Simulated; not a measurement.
**SiP₂O₇: field gradients at two levels of theory**

Cell: a computed structure from the Materials Project (it need not be an observed phase).

Space group Pa-3 (No. 205); a = 7.7337 Å.

```
site  Wyckoff  site symmetry       x       y       z
  Si       4a           .-3.  0.0000  0.0000  0.0000
   P       8c            .3.  0.6190  0.8810  0.1190
 O13      24d              1  0.9391  0.1952  0.1012
 O25       4b           .-3.  0.5000  0.5000  0.5000
```

One atom of each set is listed.

First run. Method: Kohn–Sham DFT, PBE, plane waves and PAW, scalar-relativistic, 420 eV cutoff, Γ-centred 3×3×3 k-points, Fermi–Dirac smearing 0.02 eV.

```
site  V_zz (10²¹ V/m²)     η
   P              4.64  0.00
 O13             13.41  0.11
 O25             16.65  0.00
```

Second run. The same atoms and settings, except that the functional is r2SCAN and the cutoff is 500 eV.

**Question.** Given the first result, estimate the second.

**Answer.** 

| site | V_zz | η | change of V_zz |
| --- | --- | --- | --- |
| P | 4.92 | 0.00 | +0.28 |
| O13 | 13.52 | 0.11 | +0.11 |
| O25 | 16.87 | 0.00 | +0.22 |

The largest change of V_zz is on P, from 4.64 to 4.92. In per cent, |V_zz| changes by +6 on P, +1 on O (all sites that start above 0.5). Sites with |V_zz| of 0.02 or less aren't listed.

For the second run: At this cell the r2SCAN pressure is -6 GPa, so with r2SCAN the cell would shrink if it were relaxed. The entry's cell may itself be off. The largest force is 0.3 eV/Å, so the atoms aren't at the calculated equilibrium and relaxing them would move these values.

Of two timed runs behind this (inputs of 40 atoms), the shorter took 46 s of wall time and the longer 84 s, on one thread of Arm Neoverse V1. Launch command: `dft run input.yaml --threads 1 --pin off --max-ram 2560MiB --backend cpu --events-out ev --progress --plain --runs-dir out`. The hosts were shared, and the program was a development build.
